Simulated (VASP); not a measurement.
Input of a VASP 6.6.1 run:

File INCAR:

```
SYSTEM = NbH2
PREC = Accurate
ENCUT = 520
EDIFF = 1E-7
ISMEAR = -1
SIGMA = 0.05
LREAL = .False.
LASPH = .True.
NELM = 60
ALGO = Normal
ISIF = 2
LWAVE = .False.
LCHARG = .True.
GGA = PE
LELF = .True.
LVHAR = .True.
NBANDS = 24
```

Contents of KPOINTS:

```
regular mesh
0
Gamma
  10 10 5
  0 0 0
```

File POSCAR:

```
NbH2
1.0
    0.0815333800     -2.2428105200     -1.8943829600
   -2.1642693900      0.1920337600     -2.0048833400
    2.5121178300      2.9221601200     -4.5496488900
Nb H
2 4
Direct
    0.4989175900      0.4978691900      0.4998407900
    0.9982614900      0.0032468900      0.0017729500
    0.1264755700      0.1235746400      0.6233254600
    0.6211776500      0.6303560900      0.1237007000
    0.3797437900      0.3762340700      0.8751521800
    0.8754239200      0.8687191200      0.3762079200
```

Potentials or basis: VASP PAW PBE potentials, release 64 (Nb_sv, H).

Run with:

```sh
$ cat potpaw_PBE.64/Nb_sv/POTCAR potpaw_PBE.64/H/POTCAR > POTCAR
$ mpirun -np 1 vasp_std > vasp.out
```

Question: What does it give for the pressure?

Answer: 10.2 GPa.

Question: Estimate the largest force.

Answer: 1.205 eV/Å.

Question: Estimate the band gap on the k mesh.

Answer: None (metal or under the smearing width).

Forces in eV/Å, atoms in the order of the input:
```
Nb   0.023 -0.073 -0.013
Nb  -0.049 -0.062 -0.045
H    1.014  0.578  0.239
H    1.035  0.482  0.170
H   -0.967 -0.395 -0.110
H   -1.056 -0.529 -0.240
```

Caveat: forces of over 1 eV/Å show positions far from the minimum, so gaps and moduli don't describe the material at rest.

Cost: the PBE single point behind this (6 atoms in its input) took 4.2 min of wall time on one MPI rank of Intel Xeon Platinum 8375C (Ice Lake). The host was shared with other jobs, which can slow a run.
